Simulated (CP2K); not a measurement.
# AgAu (P-6m2) in CP2K: settings compared, part 3 of 3

CP2K 2026.2.

## 5. Band structure, PBEsol

Contents of agau_bands.inp:

```
&GLOBAL
  PROJECT agau_bands
  RUN_TYPE ENERGY_FORCE
  PRINT_LEVEL LOW
&END GLOBAL
&FORCE_EVAL
  METHOD QS
  STRESS_TENSOR ANALYTICAL
  &DFT
    BASIS_SET_FILE_NAME BASIS_MOLOPT_UZH
    POTENTIAL_FILE_NAME POTENTIAL_UZH
    &MGRID
      CUTOFF 500
      REL_CUTOFF 60
      NGRIDS 4
    &END MGRID
    &QS
      METHOD GPW
      EPS_DEFAULT 1.0E-9
    &END QS
    &KPOINTS
      SCHEME MONKHORST-PACK 10 10 6
      GAMMA_CENTERED T
      SYMMETRY T
      SYMMETRY_BACKEND SPGLIB
    &END KPOINTS
    &SCF
      SCF_GUESS ATOMIC
      EPS_SCF 1.0E-6
      MAX_SCF 100
      ADDED_MOS 16
      CHOLESKY OFF
      EPS_EIGVAL 1.0E-7
      &DIAGONALIZATION ON
        ALGORITHM STANDARD
      &END DIAGONALIZATION
      &MIXING ON
        METHOD BROYDEN_MIXING
        ALPHA 0.4
        BETA 1.5
        NBUFFER 8
      &END MIXING
      &SMEAR ON
        METHOD FERMI_DIRAC
        ELECTRONIC_TEMPERATURE [K] 116.045
      &END SMEAR
    &END SCF
    &XC
      &XC_FUNCTIONAL
        &GGA_X_PBE_SOL
        &END GGA_X_PBE_SOL
        &GGA_C_PBE_SOL
        &END GGA_C_PBE_SOL
      &END XC_FUNCTIONAL
    &END XC
    &PRINT
      &KPOINTS ON
      &END KPOINTS
      &MULLIKEN ON
      &END MULLIKEN
      &MO ON
        ENERGIES T
        OCCUPATION_NUMBERS T
        &EACH
          QS_SCF 0
        &END EACH
        ADD_LAST NUMERIC
      &END MO
      &BAND_STRUCTURE
        FILE_NAME bands.bs
        ADDED_MOS 2
        &KPOINT_SET
          UNITS B_VECTOR
          NPOINTS 6
          SPECIAL_POINT GAMMA 0.00000000 0.00000000 0.00000000
          SPECIAL_POINT M 0.50000000 0.00000000 0.00000000
          SPECIAL_POINT K 0.33333333 0.33333333 0.00000000
          SPECIAL_POINT GAMMA 0.00000000 0.00000000 0.00000000
          SPECIAL_POINT A 0.00000000 0.00000000 0.50000000
          SPECIAL_POINT L 0.50000000 0.00000000 0.50000000
          SPECIAL_POINT H 0.33333333 0.33333333 0.50000000
          SPECIAL_POINT A 0.00000000 0.00000000 0.50000000
        &END KPOINT_SET
        &KPOINT_SET
          UNITS B_VECTOR
          NPOINTS 6
          SPECIAL_POINT L 0.50000000 0.00000000 0.50000000
          SPECIAL_POINT M 0.50000000 0.00000000 0.00000000
        &END KPOINT_SET
        &KPOINT_SET
          UNITS B_VECTOR
          NPOINTS 6
          SPECIAL_POINT K 0.33333333 0.33333333 0.00000000
          SPECIAL_POINT H 0.33333333 0.33333333 0.50000000
        &END KPOINT_SET
      &END BAND_STRUCTURE
    &END PRINT
  &END DFT
  &SUBSYS
    &CELL
      ABC 2.9351665953 2.9351665954 4.6969050500
      ALPHA_BETA_GAMMA 90.0000000000 90.0000000000 120.0000000005
      PERIODIC XYZ
    &END CELL
    &COORD
      Au  1.4675832978 0.8473096119 0.0000000000
      Ag  0.0000000000 0.0000000000 2.3484525250
    &END COORD
    &KIND Au
      BASIS_SET TZVP-MOLOPT-PBE-GTH-q11
      POTENTIAL GTH-PBE-q11
    &END KIND
    &KIND Ag
      BASIS_SET TZVP-MOLOPT-PBE-GTH-q11
      POTENTIAL GTH-PBE-q11
    &END KIND
    &PRINT
      &ATOMIC_COORDINATES ON
      &END ATOMIC_COORDINATES
      &CELL ON
      &END CELL
      &SYMMETRY ON
      &END SYMMETRY
    &END PRINT
  &END SUBSYS
  &PRINT
    &FORCES ON
    &END FORCES
    &STRESS_TENSOR ON
    &END STRESS_TENSOR
  &END PRINT
&END FORCE_EVAL
```

Potentials or basis: POTENTIAL_UZH Au GTH-PBE-q11, Ag GTH-PBE-q11; TZVP-MOLOPT-PBE-GTH basis.

Command:

```bash
> OMP_NUM_THREADS=1 cp2k.psmp -i agau_bands.inp -o agau_bands.out
```

agau_bands.out:

```text

 CP2K| version string:                                       CP2K version 2026.2
 CP2K| Input file name                                            agau_bands.inp

 GLOBAL| Force Environment number                                              1
 GLOBAL| Basis set file name                                    BASIS_MOLOPT_UZH
 GLOBAL| Potential file name                                       POTENTIAL_UZH
 GLOBAL| MM Potential file name                                     MM_POTENTIAL
 GLOBAL| Coordinate file name                                      __STD_INPUT__
 GLOBAL| Method name                                                        CP2K
 GLOBAL| Project name                                                 agau_bands
 GLOBAL| Run type                                                   ENERGY_FORCE
 GLOBAL| FFT library                                                       FFTW3
[... 8 lines left out ...]
 GLOBAL| CPU model name                                                  UNKNOWN

 CELL| Volume [angstrom^3]:                                            35.043536
 CELL| Vector a [angstrom]:       2.935     0.000     0.000   |a| =     2.935167
 CELL| Vector b [angstrom]:      -1.468     2.542     0.000   |b| =     2.935167
 CELL| Vector c [angstrom]:       0.000     0.000     4.697   |c| =     4.696905
 CELL| Angle (b,c), alpha [degree]:                                    90.000000
 CELL| Angle (a,c), beta  [degree]:                                    90.000000
 CELL| Angle (a,b), gamma [degree]:                                   120.000000
 CELL| Numerically orthorhombic:                                              NO
 CELL| Periodicity                                                           XYZ

 CELL_REF| Volume [angstrom^3]:                                        35.043536
 CELL_REF| Vector a [angstrom     2.935     0.000     0.000   |a| =     2.935167
 CELL_REF| Vector b [angstrom    -1.468     2.542     0.000   |b| =     2.935167
 CELL_REF| Vector c [angstrom     0.000     0.000     4.697   |c| =     4.696905
 CELL_REF| Angle (b,c), alpha [degree]:                                90.000000
 CELL_REF| Angle (a,c), beta  [degree]:                                90.000000
 CELL_REF| Angle (a,b), gamma [degree]:                               120.000000
 CELL_REF| Numerically orthorhombic:                                          NO
 CELL_REF| Periodicity                                                       XYZ
[... 10 lines left out ...]

  Total number of            - Atomic kinds:                                   2
[... 586 lines left out ...]
 MO|      5               0.149548               4.069398               2.000000
 MO|      6               0.166933               4.542485               2.000000
[... 19 lines left out ...]
 MO|     26               1.548628              42.140299               0.000000
 MO|     27               1.600987              43.565063               0.000000
 MO| Sum:                                                              22.000000
 MO| E(Fermi):            0.314222 a.u.          8.550404 eV
 MO| Band gap:            0.177018 a.u.          4.816896 eV

 [... the levels of further k-points ...]

 !-----------------------------------------------------------------------------!
                     Mulliken Population Analysis

 #  Atom  Element  Kind  Atomic population                           Net charge
       1     Au       1         11.035133                             -0.035133
       2     Ag       2         10.964867                              0.035133
 # Total charge                             22.000000                 -0.000000

 !-----------------------------------------------------------------------------!

 KPOINTS| Band Structure Calculation
 KPOINTS| Number of k-point sets                                               3
 KPOINTS| Number of added MOs/bands                                            2
 KPOINTS| Number of k-points in set    1                                      43
 KPOINTS| In units of b-vector [2pi/Bohr]
 KPOINTS| Special point     1       GAMMA     0.000000     0.000000     0.000000
 KPOINTS| Special point     2           M     0.500000     0.000000     0.000000
 KPOINTS| Special point     3           K     0.333333     0.333333     0.000000
 KPOINTS| Special point     4       GAMMA     0.000000     0.000000     0.000000
 KPOINTS| Special point     5           A     0.000000     0.000000     0.500000
 KPOINTS| Special point     6           L     0.500000     0.000000     0.500000
 KPOINTS| Special point     7           H     0.333333     0.333333     0.500000
 KPOINTS| Special point     8           A     0.000000     0.000000     0.500000
 KPOINTS| Number of k-points in set    2                                       7
 KPOINTS| In units of b-vector [2pi/Bohr]
 KPOINTS| Special point     1           L     0.500000     0.000000     0.500000
 KPOINTS| Special point     2           M     0.500000     0.000000     0.000000
 KPOINTS| Number of k-points in set    3                                       7
 KPOINTS| In units of b-vector [2pi/Bohr]
 KPOINTS| Special point     1           K     0.333333     0.333333     0.000000
 KPOINTS| Special point     2           H     0.333333     0.333333     0.500000

 ENERGY| Total FORCE_EVAL ( QS ) energy [hartree]            -70.154701048352493

 FORCES| Atomic forces [hartree/bohr]
 FORCES|   Atom     x               y               z               |f|
 FORCES|      1  8.35728569E-09 -1.09614100E-08  5.72094939E-15   1.37839303E-08
 FORCES|      2 -4.77975062E-09  8.87902751E-09  1.21256685E-15   1.00838061E-08
 FORCES| Sum     3.57753507E-09 -2.08238249E-09  6.93351624E-15
 FORCES| Total atomic force                                       4.13945334E-09

 STRESS| Analytical stress tensor [bar]
 STRESS|                        x                   y                   z
 STRESS|      x       -2.81945596685E+04   5.86099313003E-02   1.13648579801E-08
 STRESS|      y        5.86099313003E-02  -2.81943861296E+04   1.90582896477E-08
 STRESS|      z        1.13648579801E-08   1.90582896477E-08  -4.68832154057E+03
 STRESS| 1/3 Trace                                            -2.03590891129E+04
 STRESS| Determinant                                          -3.72687948167E+12

 STRESS| Eigenvectors and eigenvalues of the analytical stress tensor [bar]
 STRESS|                        1                   2                   3
 STRESS| Eigenvalues  -2.81945776084E+04  -2.81943681896E+04  -4.68832154057E+03
 STRESS|      x           0.956208407202      0.292686661800      0.000000000000
 STRESS|      y          -0.292686661800      0.956208407202      0.000000000001
 STRESS|      z          -0.000000000000     -0.000000000001      1.000000000000
```

bands.bs:

```text
# Set 1: 8 special points, 43 k-points, 29 bands
#  Special point 1          0.00000000     0.00000000     0.00000000  GAMMA
#  Special point 2          0.50000000     0.00000000     0.00000000  M
#  Special point 3          0.33333333     0.33333333     0.00000000  K
#  Special point 4          0.00000000     0.00000000     0.00000000  GAMMA
#  Special point 5          0.00000000     0.00000000     0.50000000  A
#  Special point 6          0.50000000     0.00000000     0.50000000  L
#  Special point 7          0.33333333     0.33333333     0.50000000  H
[... 1341 lines left out ...]
       3     3.04406875     2.00000000
       4     3.15321454     2.00000000
       5     4.70024025     2.00000000
       6     5.14521758     2.00000000
[... 114 lines left out ...]
      28    46.68269863     0.00000000
      29    47.30253107     0.00000000
#  Point 5      Spin 1:     0.50000000     0.00000000     0.16666667       0.14285714
#   Band    Energy [eV]     Occupation
       1     2.017
```

Hardware: 1 thread of Arm Neoverse V2, shared host.

Results:

```yaml
Free_energy: -1909.0065 eV
Pressure: -2.0 GPa
Band_gap_on_the_k_mesh: none (metal or under the smearing width)
Mulliken_charges: Au -0.04; Ag +0.04 e
```

Levels at the corners of the path, in eV from the Fermi level:
```csv
point,band 7,band 8,band 9,band 10,band 11,band 12,band 13,band 14
Γ,-4.13,-3.89,-3.89,-2.45,-2.45,-0.47,3.67,17.58
M,-3.64,-2.82,-2.24,-1.83,0.08,1.41,6.64,7.54
K,-3.65,-2.78,-2.60,-2.50,1.90,3.29,3.34,9.74
Γ,-4.13,-3.89,-3.89,-2.45,-2.45,-0.47,3.67,17.58
A,-4.48,-4.45,-3.15,-3.15,-2.64,-2.64,12.27,12.36
L,-2.87,-2.76,-2.47,-1.82,0.49,0.69,3.48,5.02
H,-3.74,-3.68,-2.69,-2.33,3.80,3.92,4.57,6.05
A,-4.48,-4.45,-3.15,-3.15,-2.64,-2.64,12.27,12.36
L,-2.87,-2.76,-2.47,-1.82,0.49,0.69,3.48,5.02
M,-3.64,-2.82,-2.24,-1.83,0.08,1.41,6.64,7.54
K,-3.65,-2.78,-2.60,-2.50,1.90,3.29,3.34,9.74
H,-3.74,-3.68,-2.69,-2.33,3.80,3.92,4.57,6.05
```

Caveat: Mulliken charges move with the basis; the potentials were made for another functional, which shifts forces and pressure; spin-orbit coupling is left out, which moves the levels of the heavy elements; the basis of atomic orbitals isn't converged, which shifts pressures, moduli and gaps.

## 6. Band structure, r2SCAN

Edit agau_bands.inp of step 5 so:

```diff
@@ -12,5 +12,5 @@
     &MGRID
-      CUTOFF 500
+      CUTOFF 675
       REL_CUTOFF 60
-      NGRIDS 4
+      NGRIDS 5
     &END MGRID
@@ -44,3 +44,3 @@
         METHOD FERMI_DIRAC
-        ELECTRONIC_TEMPERATURE [K] 116.045
+        ELECTRONIC_TEMPERATURE [K] 580.226
       &END SMEAR
@@ -49,6 +49,6 @@
       &XC_FUNCTIONAL
-        &GGA_X_PBE_SOL
-        &END GGA_X_PBE_SOL
-        &GGA_C_PBE_SOL
-        &END GGA_C_PBE_SOL
+        &MGGA_X_R2SCAN
+        &END MGGA_X_R2SCAN
+        &MGGA_C_R2SCAN
+        &END MGGA_C_R2SCAN
       &END XC_FUNCTIONAL
@@ -73,3 +73,3 @@
           UNITS B_VECTOR
-          NPOINTS 6
+          NPOINTS 8
           SPECIAL_POINT GAMMA 0.00000000 0.00000000 0.00000000
@@ -85,3 +85,3 @@
           UNITS B_VECTOR
-          NPOINTS 6
+          NPOINTS 8
           SPECIAL_POINT L 0.50000000 0.00000000 0.50000000
@@ -91,3 +91,3 @@
           UNITS B_VECTOR
-          NPOINTS 6
+          NPOINTS 8
           SPECIAL_POINT K 0.33333333 0.33333333 0.00000000
@@ -100,4 +100,5 @@
     &CELL
-      ABC 2.9351665953 2.9351665954 4.6969050500
-      ALPHA_BETA_GAMMA 90.0000000000 90.0000000000 120.0000000005
+      A 2.9351665953 0.0000000000 0.0000000000
+      B -1.4675832977 2.5419288359 0.0000000000
+      C 0.0000000000 0.0000000000 4.6969050500
       PERIODIC XYZ
@@ -109,8 +110,8 @@
     &KIND Au
-      BASIS_SET TZVP-MOLOPT-PBE-GTH-q11
-      POTENTIAL GTH-PBE-q11
+      BASIS_SET TZVP-MOLOPT-SCAN-GTH-q11
+      POTENTIAL GTH-SCAN-q11
     &END KIND
     &KIND Ag
-      BASIS_SET TZVP-MOLOPT-PBE-GTH-q11
-      POTENTIAL GTH-PBE-q11
+      BASIS_SET TZVP-MOLOPT-SCAN-GTH-q11
+      POTENTIAL GTH-SCAN-q11
     &END KIND
```

Potentials or basis: POTENTIAL_UZH Au GTH-SCAN-q11, Ag GTH-SCAN-q11; TZVP-MOLOPT-SCAN-GTH basis.

Command:

```bash
> OMP_NUM_THREADS=1 cp2k.psmp -i agau_bands.inp -o agau_bands.out
```

Hardware: 1 thread of Arm Neoverse V2, shared host.

Results (log left out):

- Free energy: -1886.3618 eV
- Pressure: 0.9 GPa
- Band gap on the k mesh: none (metal or under the smearing width)
- Mulliken charges: Au +0.45; Ag -0.45 e

Stress tensor (GPa, compression positive):
```
-0.01  0.00  0.00
 0.00 -0.01  0.00
 0.00  0.00  2.66
```

Levels at the corners of the path, in eV from the Fermi level:
```tsv
point	band 7	band 8	band 9	band 10	band 11	band 12	band 13	band 14	band 15	band 16
Γ	-4.28	-4.07	-4.07	-2.55	-2.55	-0.49	3.95	18.18	18.25	18.25
M	-3.75	-2.97	-2.33	-1.82	0.07	1.56	6.81	7.49	9.19	10.56
K	-3.80	-2.88	-2.68	-2.61	2.06	3.46	3.49	9.73	9.98	10.56
Γ	-4.28	-4.07	-4.07	-2.55	-2.55	-0.49	3.95	18.18	18.25	18.25
A	-4.63	-4.61	-3.28	-3.28	-2.75	-2.75	11.83	12.83	17.70	18.80
L	-3.00	-2.91	-2.52	-1.81	0.37	0.77	3.67	5.38	13.32	14.43
H	-3.92	-3.81	-2.81	-2.36	3.95	3.97	4.66	6.20	6.37	6.76
A	-4.63	-4.61	-3.28	-3.28	-2.75	-2.75	11.83	12.83	17.70	18.80
L	-3.00	-2.91	-2.52	-1.81	0.37	0.77	3.67	5.38	13.32	14.43
M	-3.75	-2.97	-2.33	-1.82	0.07	1.56	6.81	7.49	9.19	10.56
K	-3.80	-2.88	-2.68	-2.61	2.06	3.46	3.49	9.73	9.98	10.56
H	-3.92	-3.81	-2.81	-2.36	3.95	3.97	4.66	6.20	6.37	6.76
```

Caveat: Mulliken charges move with the basis; spin-orbit coupling is left out, which moves the levels of the heavy elements; the basis of atomic orbitals isn't converged, which shifts pressures, moduli and gaps.

## 7. Summary

| level | potentials or basis | smearing | EPS_DEFAULT | NGRIDS | points a segment of the path (NPOINTS) | bands added on the path | CUTOFF of the grids | gap on the mesh (eV) | pressure (GPa) |
| --- | --- | --- | --- | --- | --- | --- | --- | --- | --- |
| PBE | POTENTIAL_UZH Au GTH-PBE-q11, Ag GTH-PBE-q11; TZVP-MOLOPT-PBE-GTH basis | fermi-dirac 0.0259 eV | 1.0E-10 | 5 | 8 | 6 | 500 Ry | none | 4.7 |
| PBE | POTENTIAL_UZH Au GTH-PBE-q11, Ag GTH-PBE-q11; TZVP-MOLOPT-PBE-GTH basis | fermi-dirac 0.05 eV | 1.0E-9 | 5 | 10 | 6 | 500 Ry | none | 4.7 |
| LDA | GTH_POTENTIALS Au GTH-PADE-q11, Ag GTH-PADE-q11; TZVP-MOLOPT-PBE-GTH basis | fermi-dirac 0.05 eV | 1.0E-10 | 4 | 10 | 2 | 500 Ry | none | -7.3 |
| PBEsol | POTENTIAL_UZH Au GTH-PBE-q11, Ag GTH-PBE-q11; TZVP-MOLOPT-PBE-GTH basis | fermi-dirac 0.01 eV | 1.0E-9 | 4 | 6 | 2 | 500 Ry | none | -2.0 |
| r2SCAN | POTENTIAL_UZH Au GTH-SCAN-q11, Ag GTH-SCAN-q11; TZVP-MOLOPT-SCAN-GTH basis | fermi-dirac 0.05 eV | 1.0E-9 | 5 | 8 | 2 | 675 Ry | none | 0.9 |

Alike in all rows: task band structure; no spin polarisation; cell as given; k mesh 10 × 10 × 6.

Caveats: spin-orbit coupling is left out, which moves the levels of the heavy elements; the basis of atomic orbitals isn't converged, which shifts pressures, moduli and gaps; the potentials were made for another functional, which shifts forces and pressure (some runs).

Absolute energies hang on the potentials; compare differences alone.
